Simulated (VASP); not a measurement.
TiOs: relaxation of cell and atoms with PBE

Crystal: TiOs.

```
Os Ti
1.0
     3.08000    0.00000    0.00000
     0.00000    3.08000    0.00000
     0.00000    0.00000    3.08000
Os Ti
1 1
Cartesian
  0.0000 0.0000 0.0000
  1.5400 1.5400 1.5400
```

- Program: VASP 6.6.1
- Task: relaxation of cell and atoms
- Functional: PBE
- Potentials or basis: VASP PAW PBE potentials, release 64 (Os, Ti_sv)
- Cutoff: 600 eV
- k mesh: 9 × 9 × 9
- Occupations: fermi-dirac, width 0.05 eV
- Spin: no spin polarisation
- Further INCAR settings: ALGO = Fast; EDIFF = 1e-06; IBRION = 2; EDIFFG = -0.02; NSW = 60; ISIF = 3

- Relaxed volume: 14.80 Å³/atom
- Relaxed cell: a = 3.093 Å, b = 3.093 Å, c = 3.093 Å, α = 90.00°, β = 90.00°, γ = 90.00°
- Space group after relaxing (to 0.05 Å): Pm-3m (No. 221)
- Energy gained by relaxing: 2.2 meV/atom
- Ionic steps: 4
- Pressure after relaxing: 0.1 GPa
- Band gap on the k mesh: none (metal or under the smearing width)

The path:
| step | energy change (eV) | largest force (eV/Å) | pressure (GPa) | volume (Å³) |
| --- | --- | --- | --- | --- |
| 1 | 0.0000 | 0.0000 | 3.41 | 29.22 |
| 2 | 0.0168 | 0.0000 | -7.12 | 30.55 |
| 3 | -0.0044 | 0.0000 | -0.27 | 29.63 |
| 4 | -0.0044 | 0.0000 | 0.14 | 29.60 |

Final structure:
```
CELL_PARAMETERS angstrom
3.09334 0.00000 0.00000
0.00000 3.09334 0.00000
0.00000 0.00000 3.09334
ATOMIC_POSITIONS crystal
Os 0.00000 0.00000 0.00000
Ti 0.50000 0.50000 0.50000
```

Levels at points of the mesh, in eV from the Fermi level:
| k point | band 6 | band 7 | band 8 | band 9 | band 10 | band 11 | band 12 | band 13 | band 14 |
| --- | --- | --- | --- | --- | --- | --- | --- | --- | --- |
| (0.00, 0.00, 0.00) | -5.12 | -5.12 | -1.27 | -1.27 | -1.27 | 1.87 | 1.87 | 3.62 | 3.62 |

Run time: 99 s on 1 thread of AMD EPYC 7R13 Processor (Zen 3) (shared host), peak memory 0.15 GiB.

Spin-orbit coupling is left out, which matters for the levels of Os. Zero-point motion and thermal expansion aren't in these numbers.
